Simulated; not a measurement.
MoWS4, a slab with vacuum:

```xyz
6
Lattice="3.1849 0.0000 0.0000 -1.5924 2.7582 0.0000 0.0000 0.0000 21.6141" Properties=species:S:1:pos:R:3 pbc="T T T"
W     1.5924    0.9194    9.7433
Mo    0.0000    1.8388    3.2655
S     0.0000    1.8388    8.1840
S     1.5924    0.9194    4.8163
S     1.5924    0.9194    1.7153
S     0.0000    1.8388   11.3019
```

- Program: an electronic-structure code
- Task: single point
- Functional: PBE
- Potentials or basis: built-in PAW
- Cutoff: 420 eV (not typed: the program's choice for these potentials)
- k mesh: 10 × 10 × 2
- Occupations: fermi-dirac, width 0.05 eV
- Spin: no spin polarisation

On this cell: largest force 0.265 eV/Å; band gap on the k mesh 1.30 eV, indirect (least direct gap 1.73 eV).

The same run follows on a disturbed copy (atoms moved at random, drawn with an rms of 0.05 Å):

```xyz
6
Lattice="3.1849 0.0000 0.0000 -1.5924 2.7582 0.0000 0.0000 0.0000 21.6141" Properties=species:S:1:pos:R:3 pbc="T T T"
W     1.5685    0.9253    9.7551
Mo   -0.0005    1.8293    3.2529
S    -0.0595    1.8990    8.1482
S     1.5888    0.9110    4.8049
S     1.6166    0.9175    1.7370
S     0.0304    1.8542   11.3222
```

**Question.** What does the disturbed cell give?

**Answer.** The energy moves by +10.5 meV/atom; largest force 0.895 eV/Å; band gap on the k mesh 1.30 eV, indirect (least direct gap 1.61 eV).

Forces in eV/Å, atoms in the order of the input:
```
W    0.255  0.595 -0.584
Mo   0.237  0.099  0.564
S    0.280 -0.511  0.578
S    0.020 -0.011  0.229
S   -0.259 -0.085 -0.852
S   -0.533 -0.086  0.064
```

Stress tensor (GPa, compression positive):
```
 0.29 -0.01 -0.71
-0.01  0.52  0.66
-0.71  0.66  1.02
```

Caveats: spin-orbit coupling is left out, which moves the levels of the heavy elements.

A k mesh can miss the band edges.

Timing: of two timed runs behind this (PBE single point; inputs of 6 atoms), the shorter took 7.3 s of wall time and the longer 33 s, on 2 threads of Intel Xeon Platinum 8223CL (Skylake/Cascade Lake). Launch command: `dft run input.yaml --threads 2 --pin off --max-ram 5120MiB --backend cpu --events-out ev --progress --plain --runs-dir out`. The hosts were shared with other jobs. The program was a development build.
